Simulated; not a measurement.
**CuRhO₂, one cell by several methods**

```
CELL_PARAMETERS angstrom
1.53750 0.88768 5.72167
-1.53750 0.88768 5.72167
0.00000 -1.77535 5.72167
ATOMIC_POSITIONS crystal
Cu 0.00000 0.00000 0.00000
Rh 0.50000 0.50000 0.50000
O 0.11100 0.11100 0.11100
O 0.88900 0.88900 0.88900
```

Atom numbers follow the list: Cu1, Rh2, O3, O4.

The geometry is COD entry 1008162, unchecked; take it as a test cell.

Methods: DFT, PBEsol, PAW with the program's default frozen-core files, scalar-relativistic; DFT, PBEsol, all-electron LAPW, scalar-relativistic.

For PAW: a Γ-centred 14×14×14 k mesh, Fermi–Dirac smearing of 0.05 eV, cutoff 420 eV, no spin polarisation; the PAW files were made with PBE, and the program remakes their frozen cores for this functional. LAPW targets a basis error of 1 meV/atom. The runs share mesh, smearing and spin set-up. Plane-wave (PAW) pressures include the program's estimate of the Pulay term.

Stress and pressure are positive in compression.

Levels count from the top of the valence band.

```csv
quantity,PAW,LAPW
pressure (GPa),-1.53,-1.52
stress xx (GPa),1.79,1.81
stress zz (GPa),-8.16,-8.17
"force on O3, z (eV/Å)",-1.311,-1.310
band gap (eV),0.681,0.678
highest filled level at S2 (eV),-0.034,-0.033
lowest empty level at S2 (eV),2.048,2.045
highest filled level at H2 (eV),-0.024,-0.024
lowest empty level at H2 (eV),2.077,2.074
highest filled level at T (eV),-0.016,-0.020
lowest empty level at T (eV),2.576,2.572
```

PAW's pressure differs from the LAPW value by about 0.01 GPa or less.

Time and hardware: of two timed runs behind this (inputs of 4 atoms), the shorter took 55 s of wall time and the longer 6.8 min, on one thread of Arm Neoverse V2. Launch command: `dft run input.yaml --threads 1 --pin off --max-ram 4096MiB --backend cpu --events-out ev --progress --plain --runs-dir out`. The hosts were shared with other jobs. The program was a development build.
